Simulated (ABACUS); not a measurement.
# HgS under changes of volume

One of the cells (25.047 Å³/atom); the others are scaled copies at fixed shape and fractional positions:

```
Hg S
1.0
     0.00000    2.92585    2.92585
     2.92585    0.00000    2.92585
     2.92585    2.92585    0.00000
Hg S
1 1
Direct
  0.00000 0.00000 0.00000
  0.75000 0.75000 0.75000
```

Measurements of this composition are mostly on another form, of space group No. 152.

- Program: ABACUS 3.10.1
- Functional: PBEsol
- Potentials or basis: PseudoDojo NC SR 0.4.1 PBEsol standard
- Cutoff: 898 eV
- Density cutoff: 3592 eV
- Basis: plane waves
- k mesh: 8 × 8 × 8
- Occupations: fermi-dirac, width 0.05 eV
- Spin: no spin polarisation

```csv
volume (Å³/atom),energy over the lowest point (meV/atom),pressure (GPa)
23.544,?,?
24.045,13.32,3.6
24.546,4.55,2.0
25.047,0.28,0.7
25.548,0.00,-0.5
26.049,3.28,-1.6
26.550,9.72,-2.6
```

Task: What does the run at 23.544 Å³/atom give?

Result: Energy over the lowest point 27.15 meV/atom; pressure 5.3 GPa.

Worked out: A Birch-Murnaghan fit of order 3 (a polynomial in V^(-2/3)) to the other rows has its minimum at 25.33 Å³/atom with B0 = V·E''(V) = 60 GPa and B' = 4.9. It gives 27.14 meV/atom at 23.544 Å³/atom, against the run's 27.15, and -dE/dV = 5.3 GPa, against 5.3.

Energies are extrapolated to zero smearing.

Run times: 7 timed runs behind this (PBEsol equation of state; inputs of 2 atoms) took 4.6 to 5.5 s of wall time each (median 5.5 s), on 4 MPI ranks of Intel Xeon 6975P-C (Granite Rapids). Launch command: `OMP_NUM_THREADS=1 mpirun -np 4 abacus > log`. The hosts were shared with other jobs, which can slow a run.
